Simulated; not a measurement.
## MgO: checking an input

System: MgO, an experimental structure (space group Fm-3m); the cell holds 2 atoms. Source: COD entry 1011116, which need not be the ambient phase.

Method: development build ahead of 0.2.0, DFT, PBE, PAW, plane waves, scalar-relativistic.

```yaml
crystal:
  lattice:
    - [0.0, 2.108, 2.108]
    - [2.108, 0.0, 2.108]
    - [2.108, 2.108, 0.0]
  atoms:
    - { symbol: Mg, position: [0.0, 0.0, 0.0] }
    - { symbol: O, position: [0.5, 0.5, 0.5] }
hamiltonian:
  xc: pbe
  pseudopotentials: { kind: paw }
basis:
  ecutwfc: 420
kpoints:
  mp_grid: { grid: [9, 9, 9] }
scf:
  occupations: { method: fermi_dirac, width: 0.03 }
  lower_state_search: "off"
  mixing: { algorithm: pulay2 }
output:
  forces: true
  stress: true
```

Gaps of semilocal functionals run low against measured ones.

The run was started with:
```sh
dft run input.yaml --threads 2 --pin off --max-ram 5120MiB --backend cpu --events-out ev --progress --plain --runs-dir out
```

Machine: 2 threads of Arm Neoverse V1, with other jobs on the host.

Does the program run this input?

No, it refuses it: YAML parse error: error: line 19 column 24: unknown variant `pulay2`, expected one of auto, anderson, broyden, msr1 [...]

What has to change?

The fault: unknown mixer pulay2. Name one of the mixers that the message lists, or leave the key out. Without it the same cell converges in 6 iterations, with a gap of 4.72 eV on the k-mesh.
